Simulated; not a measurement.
**A crystal of composition CsCdN3O6 at more than one level of theory**

Plane-wave PAW calculations, scalar-relativistic unless spin-orbit coupling is named; Γ-centred meshes, relaxations with the symmetry kept. Pressure is positive in compression. Collinear spin.

Settings: cutoff 420 eV, Γ-centred mesh 6×6×6 on the computed 11-atom cell, Gaussian smearing of 0.10 eV; collinear spin from starting moments 0 0 0.4 0.4 0.4 0.18 0.18 0.18 0.18 0.18 0.18 μB.

Structure relaxed with PBE+D3(BJ):

```
Cs Cd N O
1.0
     6.30375    0.00000    0.00000
     0.00000    6.30375    0.00000
     0.00000    0.00000    6.30375
Cs Cd N O
1 1 3 6
Cartesian
  0.0000 0.0000 0.0000
  3.1519 3.1519 3.1519
  0.0000 3.1519 3.1519
  3.1519 0.0000 3.1519
  3.1519 3.1519 0.0000
  0.0000 1.9154 3.1519
  0.0000 4.3883 3.1519
  3.1519 0.0000 1.9154
  3.1519 0.0000 4.3883
  1.9154 3.1519 0.0000
  4.3883 3.1519 0.0000
```

```json
{"level": "PBE+D3(BJ)", "cell": "relaxed", "cutoff (eV)": "420", "k mesh": "6×6×6", "primitive cell": "a = 6.30 Å, b = 6.30 Å, c = 6.30 Å, α = 90.00°, β = 90.00°, γ = 90.00°", "V (Å³/atom)": "22.8", "P (GPa; residual where relaxed)": "0.04", "gap on mesh (eV)": "0"}
{"level": "HSE06", "cell": "same cell", "cutoff (eV)": "420", "k mesh": "4×4×4", "primitive cell": "a = 6.30 Å, b = 6.30 Å, c = 6.30 Å, α = 90.00°, β = 90.00°, γ = 90.00°", "V (Å³/atom)": "22.8", "P (GPa; residual where relaxed)": "-2.04", "gap on mesh (eV)": "0"}
```

The state reached may not be the lowest one. Spin-orbit coupling is left out. An atom lies near a switch of its D3 coefficient C6 between reference coordination numbers, so the dispersion energy changes steeply there and can make or shift the minimum.

Cost: 2 runs of about 16 core-minutes in all, on Arm Neoverse V1 (shared hosts).